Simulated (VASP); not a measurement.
MgAl2C2:

```
Al Mg C
1.0
     3.37700    0.00000    0.00000
    -1.68850    2.92457    0.00000
     0.00000    0.00000    5.81700
Al Mg C
2 1 2
Direct
  0.66667 0.33333 0.62270
  0.33333 0.66667 0.37730
  0.00000 0.00000 0.00000
  0.66667 0.33333 0.26540
  0.33333 0.66667 0.73460
```

Base run:

| Property | Result |
| --- | --- |
| Program | VASP 6.6.1 |
| Functional | BLYP |
| Potentials or basis | VASP PAW PBE potentials, release 64 (Al, Mg, C) |
| Cutoff | 520 eV |
| k mesh | 7 × 7 × 4 |
| Occupations | fermi-dirac, width 0.05 eV |
| Spin | no spin polarisation |

Its results: band gap on the k mesh 1.94 eV, indirect (least direct gap 2.84 eV); pressure 5.3 GPa; largest force 3.146 eV/Å.

Problem. After a change of settings the same cell gave: band gap on the k mesh 1.56 eV, indirect (least direct gap 2.47 eV); pressure 0.5 GPa; largest force 3.031 eV/Å. Which change was it?
A. functional from BLYP to r2SCAN; further incar settings from ALGO = Fast; EDIFF = 1e-07; NBANDS = 16 to ALGO = Normal; EDIFF = 1e-07; NBANDS = 16
B. functional from BLYP to AM05
C. functional from BLYP to LDA; potentials or basis from VASP PAW PBE potentials, release 64 (Al, Mg, C) to VASP PAW LDA potentials, release 64 (Al, Mg, C)
D. functional from BLYP to PW91

Solution. B.

AM05 binds more tightly than BLYP, so the same cell stands under less pressure.

Caveats: the PAW data sets were made with another functional, which shifts forces and pressure a little.

Runs at the PBE level aren't shown here.

Run times: 11 timed runs behind this (inputs of 5 atoms) needed 52 s to 4.4 min of wall time each (median 70 s), on one MPI rank of Intel Xeon Platinum 8488C (Sapphire Rapids). Of these: LDA band structure, 52 s; AM05 band structure, 69 s; PW91 band structure, 70 s; BLYP band structure, 87 s; SCAN band structure, 4.2 min; r2SCAN band structure, 4.4 min. Launch command: `mpirun -np 1 vasp_std > vasp.out`. This isn't a like-for-like benchmark. The hosts were shared with other jobs.
